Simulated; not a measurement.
BaAs2Ru2:

```
CELL_PARAMETERS angstrom
-2.08560 2.08560 6.21246
2.08560 -2.08560 6.21246
2.08560 2.08560 -6.21246
ATOMIC_POSITIONS crystal
Ba 0.00000 0.00000 0.00000
Ru 0.25000 0.75000 0.50000
Ru 0.75000 0.25000 0.50000
As 0.34863 0.34863 0.00000
As 0.65137 0.65137 0.00000
```

The cell is a database's computed one.

* Program: an electronic-structure code
* Task: relaxation of cell and atoms
* Functional: PBEsol
* Dispersion: D3(BJ)
* Potentials or basis: built-in PAW
* Cutoff: 420 eV (not typed: the program's choice for these potentials)
* k mesh: 9 × 9 × 9
* Occupations: fermi-dirac, width 0.05 eV
* Spin: no spin polarisation

At the start: volume 21.62 Å³/atom.

Task: Where does the relaxation end?

Result: It ends after 6 steps and the volume is 19.78 Å³/atom (-8.5 %); space group I4/mmm (No. 139, to 0.05 Å).

Step by step:
| step | energy change (eV) | largest force (eV/Å) | volume (Å³) |
| --- | --- | --- | --- |
| 1 | 0.0000 | 0.0758 | 108.09 |
| 2 | -0.1621 | 0.2449 | 96.69 |
| 3 | -0.1977 | 0.0765 | 99.68 |
| 4 | -0.2016 | 0.0257 | 99.23 |
| 5 | -0.2024 | 0.0003 | 98.89 |
| 6 | -0.2011 | 0.0002 | 98.89 |

Final structure:
```
Ba Ru As
1.0
    -2.05671    2.05671    5.84427
     2.05671   -2.05671    5.84427
     2.05671    2.05671   -5.84427
Ba Ru As
1 2 2
Direct
  0.00000 0.00000 0.00000
  0.25000 0.75000 0.50000
  0.75000 0.25000 0.50000
  0.35524 0.35524 0.00000
  0.64476 0.64476 0.00000
```

Caveat: the plane-wave basis is chosen anew once the cell has moved, so the energies of steps on either side of that aren't comparable; pairwise dispersion overbinds metals, which lowers pressure and volume; the PAW data sets come from PBE, with cores solved anew for the run's functional, which leaves a small shift of forces and pressure.

The PBEsol+D3(BJ) cell relaxation behind this (5 atoms in its input) took 35 s (wall time) on 2 threads of Intel Xeon 6975P-C (Granite Rapids), with a peak memory of 0.77 GiB. The command was `dft run input.yaml --threads 2 --pin off --max-ram 5632MiB --backend cpu --events-out ev --progress --plain --runs-dir out`. The host was shared, and the program was a development build.
